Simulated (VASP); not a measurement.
# Fe (P-1) in VASP: single point with PBE

Aim: the single point of Fe with PBE.

Everything below comes from runs of VASP 6.6.1. Logs are shortened: lines on timing, memory, paths and dates and some standing lists are left out, and cuts for length are marked.

## (1) Starting point

The typed cell holds 2 atoms: a = 2.415 Å, b = 2.647 Å, c = 4.273 Å, α = 89.96°, β = 89.90°, γ = 63.01°.

This isn't the form of Fe at room conditions, which is bcc.

## (2) Single point, PBE, collinear spin, typed start

Contents of INCAR:

```
ALGO = Normal
EDIFF = 1E-7
ENCUT = 520
GGA = PE
ISIF = 2
ISMEAR = 0
ISPIN = 2
LASPH = T
LCHARG = F
LMAXMIX = 4
LORBIT = 11
LREAL = F
LWAVE = F
MAGMOM = 4 4
NBANDS = 19
NELM = 150
PREC = Accurate
SIGMA = 0.1
```

Contents of KPOINTS:

```
k-points
0
Gamma
  8 8 4
```

Contents of POSCAR:

```
Fe
1.0
    2.4153734936      0.0000000000      0.0000000000
    1.2012560615      2.3586740141      0.0000000000
    0.0072576999     -0.0001609533      4.2730867543
Fe
2
Direct
    0.8630046300      0.7705153400      0.7500009000
    0.1369953700      0.2294846600      0.2499990900
```

Potentials or basis: VASP PAW PBE potentials, release 64 (Fe).

On the command line:

```bash
cat potpaw_PBE.64/Fe/POTCAR > POTCAR
mpirun -np 1 vasp_std > vasp.out
```

OUTCAR:

```text
EDIFF = 1E-7
   ENCUT = 520
   GGA = PE
   ISIF = 2
   ISMEAR = 0
   ISPIN = 2
   LASPH = T
   LORBIT = 11
   LREAL = F
   NELM = 150
   PREC = Accurate

 ion  position               nearest neighbor table
   1  0.863  0.771  0.750-   2 2.49   2 2.49   2 2.68   2 2.68   2 2.68   2 2.69
   2  0.137  0.229  0.250-   1 2.49   1 2.49   1 2.68   1 2.68   1 2.68   1 2.69

  LATTYP: Found a triclinic cell.
 ALAT       =     2.4153734936
 B/A-ratio  =     1.0958772326
 C/A-ratio  =     1.7691230496
 COS(alpha) =     0.0007372433
 COS(beta)  =     0.0016984653
 COS(gamma) =     0.4538260193

  Lattice vectors:

 A1 = (   2.4153734936,   0.0000000000,   0.0000000000)
 A2 = (   1.2012560615,   2.3586740141,   0.0000000000)
 A3 = (   0.0072576999,  -0.0001609533,   4.2730867543)

Analysis of symmetry for initial positions (statically):
=====================================================================
 Subroutine PRICEL returns:
 Original cell was already a primitive cell.

 Routine SETGRP: Setting up the symmetry group for a
 triclinic supercell.

 Subroutine GETGRP returns: Found  2 space group operations
 (whereof  2 operations were pure point group operations)
 out of a pool of  2 trial point group operations.

The static configuration has the point symmetry S_2 .

Analysis of symmetry for dynamics (positions and initial velocities):
=====================================================================
 Subroutine PRICEL returns:
 Original cell was already a primitive cell.

 Routine SETGRP: Setting up the symmetry group for a
 triclinic supercell.

 Subroutine GETGRP returns: Found  2 space group operations
 (whereof  2 operations were pure point group operations)
 out of a pool of  2 trial point group operations.

The dynamic configuration has the point symmetry S_2 .

Analysis of structural, dynamic, and magnetic symmetry:
=====================================================================
 Subroutine PRICEL returns:
 Original cell was already a primitive cell.

 Routine SETGRP: Setting up the symmetry group for a
 triclinic supercell.

 Subroutine GETGRP returns: Found  2 space group operations
 (whereof  2 operations were pure point group operations)
 out of a pool of  2 trial point group operations.

The overall configuration has the point symmetry S_2 .

 Subroutine INISYM returns: Found  2 space group operations
 (whereof  2 operations are pure point group operations),
 and found     1 'primitive' translations

----------------------------------------------------------------------------------------

                                     Primitive cell

  volume of cell :      24.3441

  direct lattice vectors                    reciprocal lattice vectors
     2.415373494  0.000000000  0.000000000     0.414014645 -0.210854743 -0.000711133
     1.201256062  2.358674014  0.000000000     0.000000000  0.423967023  0.000015969
     0.007257700 -0.000160953  4.273086754     0.000000000  0.000000000  0.234022864

  length of vectors
     2.415373494  2.646952820  4.273092921     0.464616352  0.423967023  0.234022864

  position of ions in fractional coordinates (direct lattice)
     0.863004630  0.770515340  0.750000900
     0.136995370  0.229484660  0.249999090

  ion indices of the primitive-cell ions
   primitive index   ion index
                 1           1
                 2           2

----------------------------------------------------------------------------------------

 KPOINTS: k-points

Automatic generation of k-mesh.
 Grid dimensions read from file:
 generate k-points for:    8    8    4

 Generating k-lattice:

  Cartesian coordinates                     Fractional coordinates (reciprocal lattice)
     0.051751831 -0.026356843 -0.000088892     0.125000000  0.000000000  0.000000000
     0.000000000  0.052995878  0.000001996     0.000000000  0.125000000 -0.000000000
     0.000000000  0.000000000  0.058505716     0.000000000  0.000000000  0.250000000

  Length of vectors
     0.058077044  0.052995878  0.058505716

  Shift w.r.t. Gamma in fractional coordinates (k-lattice)
     0.000000000  0.000000000  0.000000000

 Subroutine IBZKPT returns following result:
 ===========================================

 Found    132 irreducible k-points:

 Following reciprocal coordinates:
            Coordinates               Weight
  0.000000  0.000000  0.000000      1.000000
  0.125000  0.000000  0.000000      2.000000
  0.250000  0.000000  0.000000      2.000000
  0.375000  0.000000  0.000000      2.000000
  0.500000  0.000000  0.000000      1.000000
  0.000000  0.125000 -0.000000      2.000000
[... 16 lines left out ...]
  0.125000  0.375000  0.000000      2.000000
  0.250000  0.375000  0.000000      2.000000
 [... further k-points ...]
   k-points           NKPTS =    132   k-points in BZ     NKDIM =    132   number of bands    NBANDS=     19
   number of dos      NEDOS =    301   number of ions     NIONS =      2
   total plane-waves  NPLWV =  11520
   dimension x,y,z NGX =    18 NGY =   20 NGZ =   32
   dimension x,y,z NGXF=    36 NGYF=   40 NGZF=   64
   ions per type =               2
   NGX,Y,Z   is equivalent  to a cutoff of  12.39, 12.56, 12.45 a.u.
   NGXF,Y,Z  is equivalent  to a cutoff of  24.78, 25.12, 24.90 a.u.
 SYSTEM =  unknown system
   PREC   = accura    normal or accurate (medium, high low for compatibility)
   ISTART =      0    job   : 0-new  1-cont  2-samecut
   ICHARG =      2    charge: 1-file 2-atom 10-const
   ISPIN  =      2    spin polarized calculation?
   LNONCOLLINEAR =      F non collinear calculations
   LSORBIT =      F    spin-orbit coupling
   LASPH  =      T    aspherical Exc in radial PAW
   ENCUT  =  520.0 eV  38.22 Ry    6.18 a.u.   4.49  4.92  7.95*2*pi/ulx,y,z
   NELM   =    150;   NELMIN=  2; NELMDL= -5     # of ELM steps
   EDIFF  = 0.1E-06   stopping-criterion for ELM
   LREAL  =      F    real-space projection
   EDIFFG = 0.1E-05   stopping-criterion for IOM
   NSW    =      0    number of steps for IOM
   IBRION =     -1    ionic relax: 0-MD 1-quasi-New 2-CG
   NFREE  =      0    steps in history (QN), initial steepest desc. (CG)
   ISIF   =      2    stress and relaxation
   ISYM   =      2    0-nonsym 1-usesym 2-fastsym
   POTIM  = 0.5000    time-step for ionic-motion
   TEBEG  =    0.0;   TEEND  =   0.0 temperature during run
   PSTRESS=    0.0 pullay stress
   NELECT =      16.0000    total number of electrons
   NUPDOWN=      -1.0000    fix difference up-down
   EMIN   =  10.00;   EMAX   =-10.00  energy-range for DOS
   EFERMI =   0.00;   METHOD = LEGACY
   ISMEAR =     0;   SIGMA  =   0.10  broadening in eV -4-tet -1-fermi 0-gaus
   EFERMI_NEDOS =   21; number of points for ismear=-14 and -15
   IALGO  =     38    algorithm
   IMIX   =      4    mixing-type and parameters
     AMIX     =   0.40;   BMIX     =  1.00
     AMIX_MAG =   1.60;   BMIX_MAG =  1.00
  volume/ion in A,a.u.               =      12.17        82.14
  Fermi-wavevector in a.u.,A,eV,Ry     =   1.423367  2.689773 27.565039  2.025973
  Thomas-Fermi vector in A             =   2.543972
   LORBIT       =     11    0 simple, 1 ext, 2 COOP (PROOUT), +10 PAW based schemes
   GGA     = PE    functional components
   LHFCALC =     F    Hartree Fock is set to
   AEXX    =    0.0000 exact exchange contribution
   IVDW    =     0    specifies the selected vdW correction
   LEPSILON=     F    determine dielectric tensor
   LRPA    =     F    only Hartree local field effects (RPA)
 spin polarized calculation
 Gauss-broadening in eV      SIGMA  =   0.10
  energy-cutoff  :      520.00
  volume of cell :       24.34
 maximum number of plane-waves:       680
 NGX is ok and might be reduce to    18
   NGX =  9   NGY =  9   NGZ = 15

 number of electron      16.0000002 magnetization       5.1449272

 Free energy of the ion-electron system (eV)
  ---------------------------------------------------
  ext. energy  EPLUGINS =         0.00000000
  ---------------------------------------------------
  free energy    TOTEN  =       -16.15734063 eV

  energy without entropy =      -16.14715834  energy(sigma->0) =      -16.15224949

 E-fermi :   5.3986     XC(G=0): -12.7086

 val. band max:        5.3980334261   @ k =   0.5000   0.1250   0.2500
 cond. band min:       5.4018839035   @ k =  -0.3750   0.1250   0.5000
 fundamental gap:      0.0038504774
 Fermi energy:         5.3986165093

 spin component 1

 k-point     1 :       0.0000    0.0000    0.0000
  band No.  band energies     occupation
      1      -2.9264      1.00000
      2       0.5725      1.00000
      3       2.4562      1.00000
      4       2.5403      1.00000
      5       3.2262      1.00000
      6       3.2474      1.00000
[... 11 lines left out ...]
     18      30.0642      0.00000
     19      31.1008      0.00000

 k-point     2 :       0.1250    0.0000    0.0000
  band No.  band energies     occupation
      1      -2.3760      1.00000
      2       0.9083      1.00000
      3       2.5693      1.00000
      4       2.8651      1.00000
      5       2.9724      1.00000
      6       3.2337      1.00000
[... 11 lines left out ...]
     18      29.6773      0.00000
     19      29.9915      0.00000

 k-point     3 :       0.2500    0.0000    0.0000
  band No.  band energies     occupation
      1      -0.9071      1.00000
      2       1.4105      1.00000
      3       1.8476      1.00000
      4       2.5868      1.00000
      5       3.0285      1.00000
      6       3.1049      1.00000
[... 434 lines left out ...]
      1      -0.0608      1.00000
      2       1.6449      1.00000
      3       1.9106      1.00000
      4       1.9913      1.00000
      5       2.5684      1.00000
      6       2.7631      1.00000
[... 11 lines left out ...]
     18      26.8011      0.00000
     19      28.9358      0.00000

 k-point    24 :       0.2500    0.3750    0.0000
  band No.  band energies     occupation
      1       0.0684      1.00000
      2       1.4852      1.00000
      3       1.5868      1.00000
      4       2.4225      1.00000
      5       2.7582      1.00000
      6       3.2470      1.00000
[... 11 lines left out ...]
     18      24.6326      0.00000
     19      25.3354      0.00000

 [... further k-points ...]

 spin component 2

 k-point     1 :       0.0000    0.0000    0.0000
  band No.  band energies     occupation
      1      -2.6749      1.00000
      2       1.9321      1.00000
      3       4.5913      1.00000
      4       4.6278      1.00000
      5       5.1718      0.99933
      6       5.7365      0.00000
[... 11 lines left out ...]
     18      30.3790      0.00000
     19      31.6662      0.00000

 k-point     2 :       0.1250    0.0000    0.0000
  band No.  band energies     occupation
      1      -2.1212      1.00000
      2       2.3451      1.00000
      3       4.4931      1.00000
      4       4.6748      1.00000
      5       4.9968      1.00000
      6       5.7264      0.00000
[... 11 lines left out ...]
     18      29.7955      0.00000
     19      30.4645      0.00000

 k-point     3 :       0.2500    0.0000    0.0000
  band No.  band energies     occupation
      1      -0.5926      1.00000
      2       3.1461      1.00000
      3       3.6276      1.00000
      4       4.5772      1.00000
      5       5.4629      0.18162
      6       5.5941      0.00285
[... 434 lines left out ...]
      1       0.3301      1.00000
      2       3.3414      1.00000
      3       3.6406      1.00000
      4       3.8003      1.00000
      5       4.7380      1.00000
      6       4.7807      1.00000
[... 11 lines left out ...]
     18      27.1158      0.00000
     19      29.4732      0.00000

 k-point    24 :       0.2500    0.3750    0.0000
  band No.  band energies     occupation
      1       0.5267      1.00000
      2       3.3491      1.00000
      3       3.4274      1.00000
      4       4.1488      1.00000
      5       5.1485      0.99980
      6       5.5476      0.01759
[... 11 lines left out ...]
     18      25.3487      0.00000
     19      26.0301      0.00000

 [... further k-points ...]

------------------------ aborting loop because EDIFF is reached ----------------------------------------

  FORCE on cell =-STRESS in cart. coord.  units (eV):
  Direction    XX          YY          ZZ          XY          YZ          ZX
  --------------------------------------------------------------------------------------
  -------------------------------------------------------------------------------------
  Total       -0.0754039     -0.5181568     -0.4260028     -0.0218120      0.0003491      0.0059863
  in kB       -4.9626110    -34.1018413    -28.0368421     -1.4355309      0.0229736      0.3939837
  external PRESSURE =     -22.3670982 kB  Pullay stress =       0.0000000 kB

 VOLUME and BASIS-vectors are now :
 -----------------------------------------------------------------------------
  energy-cutoff  :      520.00
  volume of cell :       24.34
      direct lattice vectors                 reciprocal lattice vectors
     2.415373494  0.000000000  0.000000000     0.414014645 -0.210854743 -0.000711133
     1.201256062  2.358674014  0.000000000     0.000000000  0.423967023  0.000015969
     0.007257700 -0.000160953  4.273086754     0.000000000  0.000000000  0.234022864

 POSITION                                       TOTAL-FORCE (eV/Angst)
 -----------------------------------------------------------------------------------
      3.01551      1.81727      3.20482        -0.024401      0.055879      0.000115
      0.60838      0.54124      1.06827         0.024401     -0.055879     -0.000115
 -----------------------------------------------------------------------------------
    total drift:                                0.000000     -0.000000      0.000001

  FREE ENERGIE OF THE ION-ELECTRON SYSTEM (eV)
  ---------------------------------------------------
  free  energy   TOTEN  =       -16.1573406292 eV

  energy  without entropy=      -16.1471583412  energy(sigma->0) =      -16.15224949

 total charge

# of ion       s       p       d       tot
------------------------------------------
    1        0.467   0.482   6.199   7.148
    2        0.467   0.482   6.199   7.148
--------------------------------------------------
tot          0.935   0.964  12.398  14.296

 magnetization (x)

# of ion       s       p       d       tot
------------------------------------------
    1       -0.013  -0.040   2.623   2.570
    2       -0.013  -0.040   2.623   2.570
--------------------------------------------------
tot         -0.026  -0.081   5.246   5.139
```

It took 80 s on 1 thread of Intel Xeon Platinum 8488C (Sapphire Rapids), shared host; peak memory 0.2 GiB.

What came out:

```yaml
Free_energy: -16.1573 eV
Pressure: -2.2 GPa
Largest_force: 0.061 eV/Å
Band_gap_on_the_k_mesh: none (metal or under the smearing width)
Net_moment: 5.14 μB per cell
Site_moments: Fe +2.57 μB
Valence_electrons_inside_the_program's_atomic_spheres: Fe 7.15
```

Forces in eV/Å, atoms in the order of the input:
```
Fe  -0.024  0.056  0.000
Fe   0.024 -0.056  0.000
```

Stress tensor (GPa, compression positive):
```
-0.50 -0.14  0.04
-0.14 -3.41  0.00
 0.04  0.00 -2.80
```

Levels at points of the mesh, in eV from the Fermi level:
Spin up:
```tsv
k point	band 9	band 10	band 11	band 12	band 13	band 14
(0.00, 0.00, 0.00)	-1.28	-1.07	-0.51	-0.37	5.63	18.19
(0.50, 0.00, 0.00)	-0.43	-0.41	1.43	4.17	8.84	9.38
(0.00, 0.50, 0.00)	-0.63	-0.45	1.48	1.82	9.20	9.79
(0.50, 0.50, 0.00)	-0.41	-0.39	1.41	4.25	8.82	9.36
(0.00, 0.00, 0.50)	-1.28	-1.28	-0.91	-0.91	13.30	13.30
(0.50, 0.00, 0.50)	-0.27	-0.27	2.29	2.31	7.15	7.18
(0.00, 0.50, 0.50)	-0.52	-0.52	0.22	0.22	6.26	6.26
(0.50, 0.50, 0.50)	-0.27	-0.26	2.37	2.38	7.15	7.18
```
Spin down:
```tsv
k point	band 2	band 3	band 4	band 5	band 6	band 7	band 8	band 9	band 10	band 11
(0.00, 0.00, 0.00)	-3.47	-0.81	-0.77	-0.23	0.34	0.39	0.92	0.98	1.81	2.06
(0.50, 0.00, 0.00)	-2.50	-2.46	-0.74	-0.08	0.30	0.32	2.07	2.22	2.32	3.24
(0.00, 0.50, 0.00)	-2.99	-1.91	-1.76	-1.18	-0.62	0.85	2.25	2.52	2.58	3.49
(0.50, 0.50, 0.00)	-2.51	-2.47	-0.71	-0.12	0.35	0.37	2.08	2.23	2.33	3.22
(0.00, 0.00, 0.50)	-5.99	-0.97	-0.97	-0.43	-0.43	0.72	0.72	1.36	1.36	2.20
(0.50, 0.00, 0.50)	-2.96	-1.51	-1.50	0.59	0.59	1.29	1.29	2.30	2.31	3.43
(0.00, 0.50, 0.50)	-3.38	-1.70	-1.70	0.29	0.29	1.64	1.64	2.35	2.35	2.39
(0.50, 0.50, 0.50)	-2.94	-1.51	-1.51	0.57	0.57	1.28	1.28	2.31	2.32	3.49
```

Caveat: the k mesh is coarse (spacing up to 0.37 Å⁻¹), so the values aren't converged.
